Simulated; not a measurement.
Stability checks on a candidate for ScTe

It was relaxed at this level from a cell as deposited in COD.

Computed with DFT PBE, scalar-relativistic, plane waves, PAW. The final run on the 4-atom cell used 420 eV, a Γ-centred 12×12×8 mesh, 0.10 eV smearing and no spin polarisation.

```cif
data_structure
_symmetry_space_group_name_H-M 'P 1'
_symmetry_Int_Tables_number 1
_cell_length_a 4.1229
_cell_length_b 4.1229
_cell_length_c 6.9873
_cell_angle_alpha 90.000
_cell_angle_beta 90.000
_cell_angle_gamma 120.000
_cell_volume 102.86
loop_
_atom_site_label
_atom_site_type_symbol
_atom_site_fract_x
_atom_site_fract_y
_atom_site_fract_z
_atom_site_occupancy
Sc1 Sc 0.00000 0.00000 0.00000 1
Sc2 Sc 0.00000 0.00000 0.50000 1
Te1 Te 0.33333 0.66667 0.25000 1
Te2 Te 0.66667 0.33333 0.75000 1
```

The zero of energy is the elements' standard structures at the same level; no fitted shifts are applied.

Question: These tests were run: energy against the elements; random kick, then relaxation without symmetry; phonons on a 2×2×1 q mesh; elastic tensor. What do they show?

Answer:

| test | result |
| --- | --- |
| energy against the elements | −1.17 eV/atom |
| random kick, then relaxation without symmetry | returns |
| phonons on a 2×2×1 q mesh | no imaginary mode on the mesh |
| elastic tensor | least eigenvalue 24 GPa |

It fails none of these tests. Competing phases weren't compared here.

Spin–orbit coupling, which can matter for Te, is left out. The reference form of Te is held partly by dispersion forces, which this level lacks. The kick test ran on a coarse mesh. The run for the phonons used a 12×12×8 k mesh and Fermi–Dirac smearing of 0.15 eV. The run for the elastic tensor used a 12×12×8 k mesh and Fermi–Dirac smearing of 0.15 eV.

Wall times, where recorded: PBE single point (2 runs, 4 atoms), 1.7 to 6 s each; PBE cell relaxation (4 atoms), 42 s; PBE elastic-constant run (4 atoms), 6.8 min; PBE phonon run, 15 min. They ran on one thread of AMD EPYC 9R45 (Zen 5). Launch command: `dft run input.yaml --threads 1 --pin off --max-ram 2560MiB --backend cpu --events-out ev --progress --plain --runs-dir out`. The times give a sense of scale, and aren't a controlled comparison. The hosts were shared, and the program was a development build.
